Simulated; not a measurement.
Does this entry for Ba3Ta2ZnO9 lie near equilibrium?

The cell is a computed structure from the Materials Project (it need not be an observed phase), atoms as given.

Space group P-3m1 (No. 164); a = 5.8522, c = 7.1850 Å, γ = 120.00°.

```
site  Wyckoff  site symmetry       x       y       z
 Ba1       2d            3m.  0.3333  0.6667  0.6622
 Ba3       1a           -3m.  0.0000  0.0000  0.0000
  Ta       2d            3m.  0.3333  0.6667  0.1750
  Zn       1b           -3m.  0.0000  0.0000  0.5000
  O7       6i            .m.  0.1728  0.8272  0.3229
 O13       3e          .2/m.  0.5000  0.0000  0.0000
```

One atom of each set is listed.

Level of theory: DFT, PBE, plane waves and PAW, scalar-relativistic, 420 eV cutoff, Γ-centred 5×5×3 k-points, Fermi–Dirac smearing 0.02 eV.

Problem. Do the atoms and the cell lie near the calculated equilibrium?

Solution. Yes. The largest force is 0.090 eV/Å, on atom 9 (O: 1 Ta at 1.94 Å, 1 Zn at 2.17 Å, angle 177°; also 4 Ba at 2.91–2.93 Å), and the pressure is -1.4 GPa.

The run behind this (15 atoms in its input) needed 16 s on one thread of Intel Xeon Platinum 8488C (Sapphire Rapids). Launch command: `dft run input.yaml --threads 1 --pin off --max-ram 2560MiB --backend cpu --events-out ev --progress --plain --runs-dir out`. The host was shared with other jobs. The program was a development build.
